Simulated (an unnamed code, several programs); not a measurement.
A 6-atom cell of SrC₂ (C2/c) from a materials database, relaxed with r2SCAN in the unnamed code (plane waves, PAW): it is monoclinic, C2/c (No. 15); conventional cell a = 7.040 Å, b = 4.455 Å, c = 7.721 Å, β = 107.3°, 19.26 Å³ an atom. Around Sr lie 8 C at 2.76–2.99 Å; around C lie 1 C at 1.25 Å and 4 Sr at 2.76–2.99 Å. The cell was then scaled with its shape and fractional coordinates held, which makes it stiffer than a relaxed compression. Spin-unpolarised throughout; all numbers are computed.

```
V (Å³/atom)  E (meV/atom)
     18.108         19.78
     18.686          4.69
     19.264          0.00
     20.420         16.37
```

**Question.** Pass a cubic E = c₀ + c₁u + c₂u² + c₃u³, with u = V − 19.119 Å³, through these points.

**Answer.** c₀ = 0.27, c₁ = -3.900, c₂ = 14.037, c₃ = -1.1760 (meV and Å³).

**Question.** Where is the minimum, and what bulk modulus follows?

**Answer.** dE/du = 0 at u = +0.141, so V₀ = 19.26 Å³. B = V₀ d²E/dV² = 19.26 × (2c₂ + 6c₃u) = 19.26 × 27.077 = 522 meV/Å³, and 1 meV/Å³ is 0.16022 GPa: 84 GPa. A third-order Birch-Murnaghan fit to all five points gives 19.26 Å³ and 83 GPa.

**Question.** Predict the energy and the pressure at the withheld volume, 19.842 Å³.

**Answer.** With u = +0.723: E ≈ 4.34 meV and P = −dE/dV ≈ -2.33 GPa. The run gives 4.30 meV and, from its stress, -2.32 GPa.

Cost: 5 of the runs behind this (r2SCAN single point; inputs of 6 atoms) took 7.8 to 9.1 s of wall time each (median 8.5 s), on 2 threads of Arm Neoverse V2. Launch command: `dft run input.yaml --threads 2 --pin off --max-ram 3686MiB --backend cpu --events-out ev --progress --plain --runs-dir out`. The hosts were shared, and the unnamed code was a development build.
